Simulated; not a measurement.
The system is YbAl3.

```
Yb Al
1.0
     4.29210    0.00000    0.00000
     0.00000    4.29210    0.00000
     0.00000    0.00000    4.29210
Yb Al
1 3
Direct
  0.00000 0.00000 0.00000
  0.50000 0.00000 0.50000
  0.50000 0.50000 0.00000
  0.00000 0.50000 0.50000
```

The cell comes from a database or a generator and needn't be the stable form of this composition.

| Item | Value |
| --- | --- |
| Program | unnamed code |
| Task | relaxation of cell and atoms |
| Functional | LDA |
| Potentials or basis | built-in PAW |
| Cutoff | 420 eV (not typed: the program's choice for these potentials) |
| k mesh | 6 × 6 × 6 |
| Occupations | fermi-dirac, width 0.05 eV |
| Spin | collinear spin, ferromagnetic start |
| Starting moments | [1.0, 0.0, 0.0, 0.0] μB |

At the start: volume 19.77 Å³/atom.

Q: Where does the relaxation end?

A: It ends after 7 steps and the volume is 17.70 Å³/atom (-10.4 %); space group Pm-3m (No. 221, to 0.05 Å); moment 0.00 μB per cell.

The path:
| step | energy change (eV) | largest force (eV/Å) | volume (Å³) |
| --- | --- | --- | --- |
| 1 | 0.0000 | 0.0000 | 79.07 |
| 2 | -0.1704 | 0.0000 | 68.06 |
| 3 | -0.1979 | 0.0000 | 71.39 |
| 4 | -0.1990 | 0.0000 | 70.88 |
| 5 | -0.1978 | 0.0000 | 70.88 |
| 6 | -0.1978 | 0.0000 | 70.82 |
| 7 | -0.1978 | 0.0000 | 70.82 |

Final structure:
```cif
data_structure
_symmetry_space_group_name_H-M 'P 1'
_symmetry_Int_Tables_number 1
_cell_length_a 4.1373
_cell_length_b 4.1373
_cell_length_c 4.1373
_cell_angle_alpha 90.000
_cell_angle_beta 90.000
_cell_angle_gamma 90.000
_cell_volume 70.82
loop_
_atom_site_label
_atom_site_type_symbol
_atom_site_fract_x
_atom_site_fract_y
_atom_site_fract_z
_atom_site_occupancy
Yb1 Yb 0.00000 0.00000 0.00000 1
Al1 Al 0.50000 0.00000 0.50000 1
Al2 Al 0.50000 0.50000 0.00000 1
Al3 Al 0.00000 0.50000 0.50000 1
```

Caveat: the plane-wave basis is chosen anew once the cell has moved, so the energies of steps on either side of that aren't comparable; without U or exact exchange the f levels are misplaced, which can close gaps and shift moments and volumes; the PAW data sets come from PBE, with cores solved anew for the run's functional, which leaves a small shift of forces and pressure; the starting moments weren't kept.

The LDA cell relaxation behind this (4 atoms in its input) took 13 s on 2 threads of Intel Xeon Platinum 8375C (Ice Lake), with a peak memory of 0.56 GiB. Launch command: `dft run input.yaml --threads 2 --pin off --max-ram 5632MiB --backend cpu --events-out ev --progress --plain --runs-dir out`. The host was shared with other jobs. The program was a development build.
